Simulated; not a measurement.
The cell is a 2-atom cell of MgSe (F-43m) from a materials database; cell and atoms were relaxed with r2SCAN. The symmetry is F-43m (No. 216, cubic); conventional cell a = 5.947 Å, 26.29 Å³ an atom. Around Mg lie 4 Se at 2.58 Å; around Se lie 4 Mg at 2.58 Å.

```xyz
2
Lattice="0.0000 2.9735 2.9735 2.9735 0.0000 2.9735 2.9735 2.9735 0.0000" Properties=species:S:1:pos:R:3 pbc="T T T"
Mg    0.0000    0.0000    0.0000
Se    1.4868    1.4868    1.4868
```

The questions ask for values computed with a plane-wave code on this geometry. Calculated for a static, non-magnetic cell.

Given (8×8×8 mesh): LDA gives a direct gap of 2.38 eV at Γ.

Question: Estimate the gap with PBE on 8×8×8.

Answer: PBE gives a direct gap of 2.65 eV at Γ. The gap differs by +0.27 eV from LDA's.

Question: Estimate the gap with r2SCAN on 8×8×8.

Answer: r2SCAN gives a direct gap of 3.33 eV at Γ. The gap differs by +0.95 eV from LDA's.

Question: What does r2SCANh give for the gap (6×6×6 mesh)?

Answer: The r2SCANh gap is direct at Γ: 3.86 eV. The gap differs by +1.48 eV from LDA's.

Question: What does DDH-PBE0 give for the gap (6×6×6 mesh)?

Answer: DDH-PBE0 gives a direct gap of 4.03 eV at Γ. The share of exact exchange is 0.214. The gap differs by +1.65 eV from LDA's.

Question: What does G0W0@PBE with 389 empty bands, a screening cutoff of 220 eV and a 4×4×4 mesh give?

Answer: 4.14 eV (PBE's gap over the path plus the quasiparticle shift read on the mesh). Over the mesh points the PBE gap of 2.64 eV becomes a quasiparticle gap of 4.13 eV (direct at Γ), a change of +1.49 eV. Renormalisation factors Z lie between 0.76 and 0.81. G0W0 values are finite-basis, finite-mesh values.

Spin-orbit coupling is left out.

The meshes of the hybrids are coarse, so their gaps aren't converged to the digits shown.

Timing: 9 timed runs behind this (inputs of 2 atoms) took 2.8 s to 4.6 min of wall time each (median 9.3 s), on 2 threads of Arm Neoverse N1. Of these: LDA single point, 2.8 s; PBE band structure, 4 s; PBE relaxation, 4.3 s; r2SCAN single point, 7 s; r2SCAN relaxation, 9.3 s; r2SCANh single point, 1.8 min. Launch command: `dft run input.yaml --threads 2 --pin off --max-ram 2211MiB --backend cpu --events-out ev --progress --plain --runs-dir out`. This isn't a like-for-like benchmark. The hosts were shared, so the times are rough. The program was a development build.
